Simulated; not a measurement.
# NaTaGeO$_{5}$: input and output

input.yaml

```yaml
crystal:
  lattice:
    - [3.396181, 4.426332, 0.0]
    - [3.396181, -4.426332, 0.0]
    - [3.090267, 0.0, -6.67021]
  atoms:
    - { symbol: Na, position: [0.32594, 0.67406, 0.25] }
    - { symbol: Na, position: [0.67406, 0.32594, 0.75] }
    - { symbol: Ta, position: [0.0, 0.0, 0.0] }
    - { symbol: Ta, position: [0.0, 0.0, 0.5] }
    - { symbol: Ge, position: [0.31758, 0.68242, 0.75] }
    - { symbol: Ge, position: [0.68242, 0.31758, 0.25] }
    - { symbol: O, position: [0.06634, 0.93366, 0.25] }
    - { symbol: O, position: [0.93366, 0.06634, 0.75] }
    - { symbol: O, position: [0.63408, 0.75742, 0.58882] }
    - { symbol: O, position: [0.24258, 0.36592, 0.91118] }
    - { symbol: O, position: [0.36592, 0.24258, 0.41118] }
    - { symbol: O, position: [0.75742, 0.63408, 0.08882] }
    - { symbol: O, position: [0.30306, 0.89238, 0.88763] }
    - { symbol: O, position: [0.10762, 0.69694, 0.61237] }
    - { symbol: O, position: [0.69694, 0.10762, 0.11237] }
    - { symbol: O, position: [0.89238, 0.30306, 0.38763] }
  symmetry: { tolerance: 0.0003 }
kpoints:
  mp_grid: { grid: [5, 5, 4], shift: [0, 0, 0] }
magnetization:
  spin_polarized: false
scf:
  occupations: { method: fermi_dirac }
  lower_state_search: "off"
  max_iter: 200
hamiltonian:
  pseudopotentials: { kind: paw }
  xc: r2scan
basis:
  ecutwfc: 500
  fft_grid_basis: typed
output:
  forces: true
  stress: true
  eigenvalues: true
  bader: true
  populations: true
  elf: true
  write_potential: true
  volumetric_format: npy
  dos:
    e_range: [-12, 8]
    de: 0.05
    projected: { site_lists: { Ge: [Ge], Na: [Na], O: [O], Ta: [Ta] } }
checkpoint:
  read: saved_state
```

The run starts from an earlier solution of this cell. 

Output (shortened):

```
Pseudopotentials: kind: paw
Pseudopotential: Na, paw, valence charge 9, recommended cutoff 500 eV (meta_gga), Na.paw
Pseudopotential: Ta, paw, valence charge 13, recommended cutoff 500 eV (meta_gga), Ta.paw
Pseudopotential: Ge, paw, valence charge 14, recommended cutoff 500 eV (meta_gga), Ge.paw
Pseudopotential: O, paw, valence charge 6, recommended cutoff 500 eV (meta_gga), O.paw
Functional definition: r2SCAN
  exchange = r2scan_x(k0 = k0, k1 = k1, a1 = a1)
  correlation = r2scan_c
Crystal: 16 atoms, lattice volume = 200.542 Å³
Basis set: ecut = 500 eV, 5089 PW (Γ), exchange–correlation on 180×180×216 points (64 copies of the dense FFT grid, shifted against one another)
Bands: 82, of which v1, the nominal top of the filled ones, is band 66 counted from 1 (65 counted from 0)
Symmetry: 4 space group operations
Space group: C2/c (ITA 15), of the structure as read, at distance tolerance 1.8e-3 Å
k-points: 33 of 100
Initial density: read from a saved state, or passed on in memory by an earlier SCF of this step, an earlier step, the calling program or the single point that the run made first
Functional: x = r2scan, c = r2scan; τ floored in thin density (d = 2e-4 eV/Å³)
Free energy (F): -37171.4831 eV
Harris-Foulkes:  -37171.4831 eV  (|F-HF|=1.18e-8)
Internal energy: -37171.4831 eV  (E = F + TS)
E sigma→0 (E₀):  -37171.4831 eV
Fermi energy:    7.9285 eV
--- Forces (eV/Å), atoms counted from 1 ---
  atom   1  Na     0.0000     0.0302     0.0000
  atom   2  Na     0.0000    -0.0302     0.0000
  atom   3  Ta     0.0000     0.0000     0.0000
  atom   4  Ta     0.0000     0.0000     0.0000
  atom   5  Ge     0.0000    -0.0431     0.0000
  atom   6  Ge     0.0000     0.0431     0.0000
  atom   7  O      0.0000     0.2829     0.0000
  atom   8  O      0.0000    -0.2829     0.0000
  atom   9  O     -0.1302     0.1736     0.1687
  atom  10  O      0.1302     0.1736    -0.1687
  atom  11  O      0.1302    -0.1736    -0.1687
  atom  12  O     -0.1302    -0.1736     0.1687
  atom  13  O      0.3302     0.1022    -0.0912
  atom  14  O     -0.3302     0.1022     0.0912
  atom  15  O     -0.3302    -0.1022     0.0912
  atom  16  O      0.3302    -0.1022    -0.0912
--- Stress (GPa, compression-positive) ---
        4.8344       0.0000      -0.1278
        0.0000       5.0185       0.0000
       -0.1278       0.0000       5.1804
  P = ⅓ Tr σ = 5.0111 GPa (50.111 kbar)
```

Total energies depend on the potentials used, so only differences within one code and one set of settings carry meaning.

Origin: a database entry at a rescaled volume.

Cost: the run behind this (16 atoms in its input) needed 6.2 min on one thread (processor not recorded). The program was a development build.
